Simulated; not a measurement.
# Ba2N: equation of state

One table from this session's results is given with a row withheld; the runs are named, their logs left out.

Method: DFT LDA, scalar-relativistic.

### The starting structure

The structure is trigonal, space group R-3m (No. 166). The conventional cell has a = 3.991 Å, b = 3.991 Å, c = 22.079 Å, α = 90.00°, β = 90.00°, γ = 120.00°. Around Ba (site symmetry 3m) lie 3 N at 2.73 Å. Around N (site symmetry -3m) lie 6 Ba at 2.73 Å.

Structure file:

```cif
data_structure
_symmetry_space_group_name_H-M 'R-3m:H'
_symmetry_Int_Tables_number 166
_cell_length_a 3.9908
_cell_length_b 3.9908
_cell_length_c 22.0790
_cell_angle_alpha 90.000
_cell_angle_beta 90.000
_cell_angle_gamma 120.000
_cell_volume 304.53
loop_
_atom_site_label
_atom_site_type_symbol
_atom_site_symmetry_multiplicity
_atom_site_Wyckoff_symbol
_atom_site_fract_x
_atom_site_fract_y
_atom_site_fract_z
_atom_site_occupancy
Ba1 Ba 6 c 0.33333 0.66667 0.93357 1
N1 N 3 a 0.00000 0.00000 0.00000 1
```

The file gives the conventional cell by its symmetry; the runs use the cell typed in the input.

Atoms are numbered in the order of the input: Ba1, Ba2, N3.

The first run:

File input.yaml:

```yaml
crystal:
  lattice:
    - [1.9684309362, 1.1364741309, 7.2602028068]
    - [-1.9684309362, 1.1364741309, 7.2602028068]
    - [0.0, -2.2729482617, 7.2602028068]
  atoms:
    - { symbol: Ba, position: [0.2669, 0.2669, 0.2669] }
    - { symbol: Ba, position: [0.7331, 0.7331, 0.7331] }
    - { symbol: "N", position: [0.0, 0.0, 0.0] }
kpoints:
  mp_grid: { grid: [9, 9, 9] }
  band_path:
    path:
      - [0.0, 0.0, 0.0]
      - [0.5, 0.5, 0.5]
      - [0.8169979118, 0.1830020882, 0.5]
      - [0.5, -0.1830020882, 0.1830020882]
      - [0.5, 0.0, 0.0]
      - [0.0, 0.0, 0.0]
      - [0.3415010441, -0.3415010441, 0.0]
      - [0.6584989559, 0.0, 0.3415010441]
      - [0.5, 0.0, 0.5]
    npoints: 5
scf:
  occupations: { method: fermi_dirac, width: 0.02 }
hamiltonian:
  xc: lda
  pseudopotentials: { kind: all_electron, lapw: { basis_error: 0.001 } }
output:
  forces: true
  stress: true
  eigenvalues: true
```

Command:

```
$ dft run input.yaml --threads 1 --pin off --max-ram 4096MiB --backend cpu --events-out ev --progress --plain --runs-dir out
```

Steps of the session up to this table: Volume × 0.96, LAPW; Volume × 0.96, PAW; Volume × 0.96, crystal datasets; Volume × 0.99, LAPW; Volume × 0.99, PAW; Volume × 0.99, crystal datasets; Volume × 1.02, LAPW; Volume × 1.02, PAW; Volume × 1.02, crystal datasets; Volume × 1.06, LAPW; Volume × 1.06, PAW; Volume × 1.06, crystal datasets.

One of the session's tables, all rows but one given; the rest of the session is left out.

It belongs to the step «Fits». 

| method | volume (Å³/atom) | pressure (GPa) | largest force (eV/Å) |
| --- | --- | --- | --- |
| LAPW | 32.483 | -0.64 | 0.015 |
| LAPW | 33.498 | -1.60 | 0.166 |
| LAPW | 34.513 | -2.49 | 0.332 |
| LAPW | 35.867 | -3.50 | 0.529 |
| PAW | 32.483 | ? | ? |
| PAW | 33.498 | -1.61 | 0.167 |
| PAW | 34.513 | -2.50 | 0.333 |
| PAW | 35.867 | -3.51 | 0.530 |
| crystal datasets | 32.483 | -0.64 | 0.015 |
| crystal datasets | 33.498 | -1.61 | 0.166 |
| crystal datasets | 34.513 | -2.49 | 0.332 |
| crystal datasets | 35.867 | -3.51 | 0.530 |

Estimate the missing values for PAW, 32.483.

The run gave: pressure (GPa): -0.64; largest force (eV/Å): 0.014.

Caveats from the session: Warnings in the runs' records: gradients without spin orbit, crystal datasets made.

Time and hardware: 12 timed runs behind this (inputs of 3 atoms) took 8.4 to 52 s of wall time each (median 22 s), on one thread of Intel Xeon Platinum 8488C (Sapphire Rapids). The hosts were shared, so the times are rough. The program was a development build.
